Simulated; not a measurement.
**YRh₂: do energies and stresses tell the same story?**

These are results of DFT PBE, scalar-relativistic, plane waves, PAW, not measurements.

Plane waves to 420 eV, a k mesh through Γ of 8×8×8 on the computed 6-atom cell and Gaussian smearing (0.10 eV); no spin polarisation.

Relaxed cell: Fd-3m, a = 7.546 Å, b = 7.546 Å, c = 7.546 Å, α = 90.00°, β = 90.00°, γ = 90.00°, 6 atoms in the primitive cell. Whether it is the stable form of this composition wasn't checked.

Energies at zero smearing and pressures from the stress tensor, at volumes with shape and atoms relaxed:
```
V (Å³/atom) E − E(first) (meV/atom) P (GPa)
     15.757                     0.00    26.36
     16.294                   -73.96    18.01
     16.831                  -122.15    10.97
     17.368                  -148.62     5.02
     17.906                  -156.72     0.00
     18.443                  -149.31    -4.25
     18.980                  -128.81    -7.83
     19.696                   -84.62   -11.74
```

Check P = −dE/dV between neighbouring volumes, and get the bulk modulus from the pressures alone.

With 1 eV/Å³ = 160.2 GPa:
| middle V (Å³/atom) | −ΔE/ΔV (GPa) | mean P (GPa) |
| --- | --- | --- |
| 16.025 | 22.059 | 22.188 |
| 16.563 | 14.375 | 14.491 |
| 17.100 | 7.895 | 7.995 |
| 17.637 | 2.415 | 2.508 |
| 18.174 | -2.209 | -2.126 |
| 18.711 | -6.115 | -6.038 |
| 19.338 | -9.886 | -9.784 |

The two differ by 0.13 GPa at most. The mean of two end pressures misses the average over a step by about ΔV² P″/12, up to 0.12 GPa here; with that taken off 0.03 GPa remains. The stress is the derivative of the free energy, not of the energy at zero smearing, and with free energies 0.00 GPa remains. Around V = 17.906 Å³/atom, the two neighbours give B = −V ΔP/ΔV = 17.906 × 9.27 / 1.074 = 154.5 GPa, against B0 = 153.8 GPa from the Birch–Murnaghan fit of the energies.

Cost: 9 runs of about 2.3 core-minutes in all, on Arm Neoverse V2 (shared hosts).